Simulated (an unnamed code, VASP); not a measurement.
# H4CN2O: VASP beside the unnamed code

```
H C N O
1.0
     5.57800    0.00000    0.00000
     0.00000    5.57800    0.00000
     0.00000    0.00000    4.68600
H C N O
8 2 4 2
Cartesian
  1.4485 4.2375 1.3343
  4.2375 4.1295 3.3517
  4.1295 1.3405 1.3343
  1.3405 1.4485 3.3517
  0.8021 3.5911 4.5130
  3.5911 4.7759 0.1730
  4.7759 1.9869 4.5130
  1.9869 0.8021 0.1730
  0.0000 2.7890 1.5480
  2.7890 0.0000 3.1380
  0.8146 3.6036 0.8463
  3.6036 4.7634 3.8397
  4.7634 1.9744 0.8463
  1.9744 0.8146 3.8397
  0.0000 2.7890 2.8209
  2.7890 0.0000 1.8651
```

Alike in both runs: functional PBE; k mesh 5 × 5 × 5; occupations fermi-dirac, width 0.02 eV; no spin polarisation.

The unnamed code relaxed the structure, and its values are those at the end. VASP's run is a single point on that final structure, the one shown.

|  | VASP | unnamed code |
| --- | --- | --- |
| version | VASP 6.6.1 | unnamed code |
| potentials or method | VASP PAW PBE potentials, release 64 (H, C, N, O) | plane-wave PAW, scalar-relativistic |
| plane-wave cutoff (eV) | 520 | 420 |
| valence electrons in the cell | 48 | 48 |

```csv
,VASP,unnamed code,unnamed code less VASP
gap on the k mesh at the Fermi level (eV),5.13,5.12,-0.008
pressure (GPa),1.0,0.9,-0.06
rms of the force components (eV/Å),0.082,0.005,-0.0766
```

The unnamed code warned: «stress_scf_threshold_loose».

Caveats: an odd mesh through Γ misses points on the zone boundary, where band edges often lie.

Time and hardware:

- unnamed code: 46 s of wall time on 1 thread (processor not recorded), started by `dft run input.yaml --threads 1 --pin off --max-ram 2560MiB --backend cpu --events-out ev --progress --plain --runs-dir out`.

Each run was timed once on a shared host, so it is rough. The unnamed code's time covers its whole relaxation, of 5 steps. The unnamed code was a development build.
